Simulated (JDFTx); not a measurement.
## TlCl under changes of volume

One of the cells (28.179 Å³/atom); the others are scaled copies at fixed shape and fractional positions:

```
Tl Cl
1.0
     3.83400    0.00000    0.00000
     0.00000    3.83400    0.00000
     0.00000    0.00000    3.83400
Tl Cl
1 1
Direct
  0.00000 0.00000 0.00000
  0.50000 0.50000 0.50000
```

- Program: JDFTx 1.7.0 (patched build)
- Functional: PBEsol
- Potentials or basis: PseudoDojo-SR-PBEsol-0.4.1-standard
- Cutoff: 844 eV
- Density cutoff: 6748 eV
- k mesh: 7 × 7 × 7
- Occupations: fermi-dirac, width 0.05 eV
- Spin: no spin polarisation

```csv
volume (Å³/atom),energy over the lowest point (meV/atom),pressure (GPa),gap on the mesh (eV)
26.488,0.00,0.3,2.34
27.052,?,?,?
27.615,2.24,-0.9,2.40
28.179,6.23,-1.4,2.42
28.743,11.83,-1.8,2.45
29.306,18.83,-2.2,2.47
29.870,27.05,-2.5,2.49
```

Q: What does the run at 27.052 Å³/atom give?

A: Energy over the lowest point 0.07 meV/atom; pressure -0.3 GPa; gap on the mesh 2.37 eV.

Worked out: A Birch-Murnaghan fit of order 3 (a polynomial in V^(-2/3)) to the other rows has its minimum at 26.75 Å³/atom with B0 = V·E''(V) = 30 GPa and B' = 5.3. It gives 0.08 meV/atom at 27.052 Å³/atom, against the run's 0.07, and -dE/dV = -0.3 GPa, against -0.3. A straight line through the other rows of the gap, of slope 1.25 eV per unit of ln V (its deformation potential), gives 2.37 eV, against the run's 2.37.

Energies are extrapolated to zero smearing.

Caveats: spin-orbit coupling is left out, which as a rule narrows the gap of such compounds by several tenths of an eV; an odd mesh through Γ misses points on the zone boundary, where band edges often lie.

Timing: 7 timed runs behind this (PBEsol equation of state; inputs of 2 atoms) took 38 to 50 s of wall time each (median 49 s), on one thread of Arm Neoverse V1. Launch command: `jdftx -c 1 -i TlCl.in -o TlCl.out`. The hosts were shared with other jobs.
